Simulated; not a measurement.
**Equilibrium volume of Ti by functional**

Space group P6_3/mmc (No. 194). a = 2.950 Å, b = 2.950 Å, c = 4.686 Å, α = 90.00°, β = 90.00°, γ = 120.00°
| atom | site | symmetry | x | y | z |
| --- | --- | --- | --- | --- | --- |
| Ti | 2c | -6m2 | 0.3333 | 0.6667 | 0.2500 |

The runs use the primitive cell with vectors (2.950, 0.000, 0.000), (-1.475, 2.555, 0.000), (0.000, 0.000, 4.686) Å, to which the k mesh refers.

The cell is COD entry 9008517, as deposited and not checked against the literature; nothing was relaxed.

All-electron LAPW, scalar-relativistic.

Settings: a Γ-centred 13×13×7 k mesh, Fermi–Dirac smearing of 0.08 eV, basis error target 0.5 meV/atom, no spin polarisation.

With PBE, a Birch–Murnaghan fit over five volumes gives V0 = 17.40 Å³/atom, B0 = 111.5 GPa and B0′ = 3.61. At the listed cell (17.66 Å³/atom) the functionals give these pressures:

| functional | P (GPa) |
| --- | --- |
| PBE | -1.58 |
| LDA | -9.84 |
| PBEsol | -5.81 |
| r²SCAN | -2.20 |

**Question.** Taking the stiffness at this cell, B = B0 + B0′P = 105.8 GPa, to hold for all functionals, estimate each one's zero-pressure volume for this shape.

**Answer.** Murnaghan's form from the cell, V0 = V (1 − B0′P/B)^(−1/B0′), gives PBEsol 16.79, r²SCAN 17.31 Å³/atom, against 17.40 for PBE; in length, PBEsol -1.2 %, r²SCAN -0.2 % from PBE. Each functional's own stiffness differs, by 20 to 30 % at times, and the shifts of volume are uncertain by as much. LDA lies too far from zero pressure for this estimate.

**Question.** A second PBEsol run at V/V(cell) = 0.96 gives -1.50 GPa. Use both PBEsol points to improve its estimate.

**Answer.** The mean modulus over that step is −ΔP/Δln V = 106 GPa. A Murnaghan curve with the same B0′ through both points has B0 = 119 GPa and V0 = 16.73 Å³/atom, which replaces the first estimate of 16.79.

Time and hardware: 15 timed runs behind this (inputs of 2 atoms) needed 5.5 to 16 s of wall time each (median 7.5 s), on one thread of Intel Xeon 6975P-C (Granite Rapids), where recorded. Some hosts were shared, so the times are rough. The program was a development build.
